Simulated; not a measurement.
Runs of the program on HfTe2. The structure is trigonal, space group P-3m1 (No. 164). Conventional cell: a = 3.992 Å, b = 3.992 Å, c = 7.032 Å, α = 90.00°, β = 90.00°, γ = 120.00°. Hf (site symmetry -3m) has 6 Te at 2.89 Å as nearest neighbours. Around Te (site symmetry 3m) lie 3 Hf at 2.89 Å. The cell is a database's computed one.

```csv
task,level,U,points for each segment of the path,hubbard projectors,double counting,gap on the mesh (eV),pressure (GPa),V0 of scaled cells (Å³/atom),B0 (GPa)
equation of state,RPBE,-,-,-,-,-,-,33.74,(b)
band structure,PBEsol,-,14,-,-,none,-2.0,-,-
band structure,LDA+U,Hf d U = 3.5 eV,14,ortho-atomic (the default),fll (the default),(a),-0.6,-,-
equation of state,BLYP+D4,-,-,-,-,-,-,32.59,(c)
```

Alike in all rows: potentials or basis built-in PAW; no spin polarisation; cell as given; k mesh 8 × 8 × 4; cutoff (eV) 420; smearing fermi-dirac 0.05 eV.

Task: Fill in the values left out.

Result: (a) 0.16; (b) 53; (c) 59.

Caveats: the potentials were made for another functional, which shifts forces and pressure (some runs); the cell was scaled at fixed shape and fractional positions, which overstates the stiffness of a crystal with free parameters, most of all of layers and chains (some runs); this functional lacks dispersion, which binds the layers, so the pressure and a relaxed spacing across them are unreliable (some runs); spin-orbit coupling is left out, which moves the levels of the heavy elements (some runs); the PAW data sets come from PBE, with cores solved anew for the run's functional, which leaves a small shift of forces and pressure (some runs); the U is typed as a test and isn't derived for this compound (some runs).

A k mesh can miss the band edges, and the runs leave out spin-orbit coupling on Hf, Te.

A gap of «none» marks a metal or a gap under the smearing width.

Runs at the PBE level aren't shown here.

Wall time of the runs with 3 atoms in the input: PBEsol band structure, 6.6 s; LDA+U band structure, 11 s; RPBE equation of state, 20 s; BLYP+D4 equation of state, 20 s. They ran on 2 threads of Intel Xeon at 2.8 GHz (Skylake/Cascade Lake). The times give a sense of scale, and aren't a controlled comparison. The hosts were shared, and the program was a development build.
